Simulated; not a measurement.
**TiNi under strain**

Computed with DFT r2SCAN, scalar-relativistic, plane waves, PAW. (500 eV cutoff, 18×18×18 k-mesh, Gaussian smearing of 0.10 eV, no spin polarisation)

The relaxed crystal:

```yaml
crystal:
  lattice:
    - [2.98879, 0.00000, 0.00000]
    - [0.00000, 2.98879, 0.00000]
    - [0.00000, 0.00000, 2.98879]
  atoms:
    - { symbol: Ti, position: [0.50000, 0.50000, 0.50000] }
    - { symbol: Ni, position: [0.00000, 0.00000, 0.00000] }
```

Deformation: uniaxial strain along c, with the lengths of a and b and the atoms relaxed and the angles held, all within the symmetry that the strain leaves. Energies are extrapolated to zero smearing. On this cell's mesh the reference holds a stress of up to 0.14 GPa.

```csv
strain (%),ΔE (meV/atom),a (Å),b (Å),c (Å)
-4.5,5.5,3.050,3.050,2.854
-3.0,2.8,3.028,3.028,2.899
-1.5,0.5,3.007,3.007,2.944
+0.0,0.0,2.989,2.989,2.989
+1.5,0.1,2.967,2.967,3.034
+3.0,1.0,2.948,2.948,3.078
+4.5,3.7,2.929,2.929,3.123
```

Q: Does one stiffness describe the whole range?

A: No: the innermost pair of points gives (1/V) d²E/dε² = 33 GPa and a cubic fit over all points 56 GPa, so terms beyond the third order count over this range. The innermost energies differ by about a meV/atom, within the error of mesh and smearing, so the first value is uncertain.

Q: How does the free axis a answer a small strain?

A: Between the innermost points its strain is -0.45 times the applied one.

Wall time of the runs with 2 atoms in the input, where recorded: r2SCAN single point, 14 s; r2SCAN cell relaxation (6 runs), 2.1 to 3.3 min each. They ran on one thread of Arm Neoverse V2. The times give a sense of scale, and aren't a controlled comparison. The hosts were shared, so the times are rough. The program was a development build.
